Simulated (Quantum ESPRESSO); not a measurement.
# NdN (Fm-3m) in Quantum ESPRESSO: a run that goes wrong, beside a sound one

Two runs on NdN: the first has a flaw, the second is sound.

Everything below comes from runs of Quantum ESPRESSO 7.5. Logs are shortened: lines on timing, memory, paths and dates and some standing lists are left out, and cuts for length are marked.

### 1 The crystal as given

It takes space group Fm-3m (No. 225, cubic). The conventional cell has a = 5.132 Å, b = 5.132 Å, c = 5.132 Å, α = 90.00°, β = 90.00°, γ = 90.00°. Nd (site symmetry m-3m) has 6 N at 2.57 Å as nearest neighbours. N (site symmetry m-3m) has 6 Nd at 2.57 Å as nearest neighbours.

### 2 A run with an altered input

pw.in reads:

```
&CONTROL
  calculation = 'scf'
  prefix = 'pwscf'
  outdir = './tmp'
  pseudo_dir = './pseudo'
  tprnfor = .true.
  tstress = .true.
  disk_io = 'nowf'
/
&SYSTEM
  ibrav = 0
  nat = 2
  ntyp = 2
  ecutwfc = 60
  ecutrho = 480
  nbnd = 16
  input_dft = 'pbesol'
  occupations = 'smearing'
  smearing = 'fd'
  degauss = 0.00367493
  nspin = 2
  starting_magnetization(1) = 0.2143
  starting_magnetization(2) = 0
  tot_charge = 5
/
&ELECTRONS
  conv_thr = 4d-10
  electron_maxstep = 100
  mixing_beta = 0.3
/
ATOMIC_SPECIES
Nd   144.2420 Nd.paw.z_14.atompaw.wentzcovitch.v1.2.upf
N     14.0070 N.pbe-n-radius_5.UPF
CELL_PARAMETERS angstrom
   0.0000000000    2.5660000000    2.5660000000
   2.5660000000    0.0000000000    2.5660000000
   2.5660000000    2.5660000000    0.0000000000
ATOMIC_POSITIONS crystal
Nd     0.5000000000    0.5000000000    0.5000000000
N      0.0000000000    0.0000000000    0.0000000000
K_POINTS automatic
9 9 9 0 0 0
```

Potentials or basis: SSSP 1.3 efficiency PBE.

The run is started by

```
OMP_NUM_THREADS=1 pw.x -in pw.in > pw.out
```

pw.out:

```text
This program is part of the open-source Quantum ESPRESSO suite
     for quantum simulation of materials; please cite
         "P. Giannozzi et al., J. Phys.:Condens. Matter 21 395502 (2009);
         "P. Giannozzi et al., J. Phys.:Condens. Matter 29 465901 (2017);
         "P. Giannozzi et al., J. Chem. Phys. 152 154105 (2020);
     in publications or presentations arising from this work. More details at

     file Nd.paw.z_14.atompaw.wentzcovitch.v1.2.upf: wavefunction(s)  6S 0P 5D 0D 0F renormalized

     IMPORTANT: XC functional enforced from input :
[... 886 lines left out ...]
     atom    2 type  2   force =     0.00000000    0.00000000   -0.00000000

     Total force =     0.000000     Total SCF correction =     0.000000

     Computing stress (Cartesian axis) and pressure

          total   stress  (Ry/bohr**3)                   (kbar)     P=    -3825.98
  -0.02600848   0.00000000   0.00000000        -3825.98        0.00        0.00
   0.00000000  -0.02600848   0.00000000            0.00    -3825.98        0.00
   0.00000000   0.00000000  -0.02600848            0.00        0.00    -3825.98

=------------------------------------------------------------------------------=
   JOB DONE.
=------------------------------------------------------------------------------=
```

Wall time 2.4 min (1 thread of Intel Xeon 6975P-C (Granite Rapids), shared host); peak memory 0.47 GiB.

The calculation finished and met its thresholds. The fault, put in on purpose: far too large a charge (tot_charge = 5). The program ran through all the same, so the numbers look like a result but aren't the crystal's properties.

### 3 Single point, PBEsol, collinear spin, ferromagnetic start

pw.in: that of step 2 with these lines changed.

```diff
@@ -15,3 +15,3 @@
   ecutrho = 480
-  nbnd = 16
+  nbnd = 19
   input_dft = 'pbesol'
@@ -23,3 +23,2 @@
   starting_magnetization(2) = 0
-  tot_charge = 5
 /
@@ -27,3 +26,3 @@
   conv_thr = 4d-10
-  electron_maxstep = 100
+  electron_maxstep = 120
   mixing_beta = 0.3
```

Potentials or basis: SSSP 1.3 efficiency PBE.

The run is started by

```
OMP_NUM_THREADS=1 pw.x -in pw.in > pw.out
```

Wall time 1.7 min (1 thread of Intel Xeon 6975P-C (Granite Rapids), shared host); peak memory 0.47 GiB.

The run converged. Its results:

```yaml
Free_energy: -7493.2380 eV
Pressure: -9.1 GPa
Band_gap_on_the_k_mesh: none (metal or under the smearing width)
Net_moment: 2.98 μB per cell
Absolute_moment: 3.36 μB per cell
Site_moments: Nd +2.91; N -0.19 μB
Valence_electrons_inside_the_program's_atomic_spheres: Nd 10.29; N 5.36
```

Levels at points of the mesh, in eV from the Fermi level:
Spin up:
```tsv
k point	band 7	band 8	band 9	band 10	band 11	band 12	band 13	band 14	band 15	band 16
(0.00, 0.00, 0.00)	-1.46	-1.46	-0.10	-0.10	-0.10	0.12	1.56	1.56	1.56	2.21
```
Spin down:
| k point | band 5 | band 6 | band 7 | band 8 | band 9 | band 10 | band 11 | band 12 |
| --- | --- | --- | --- | --- | --- | --- | --- | --- |
| (0.00, 0.00, 0.00) | -12.95 | -1.23 | -1.23 | -1.23 | 1.43 | 2.67 | 2.67 | 2.67 |

Caveat: the potentials were made for another functional, which shifts forces and pressure; the magnetic or orbital state may not be the lowest; spin-orbit coupling is left out, which moves the levels of the heavy elements; without U or exact exchange the f levels are misplaced, which can close gaps and shift moments and volumes. The state reached can hang on the start; a lower one may exist.
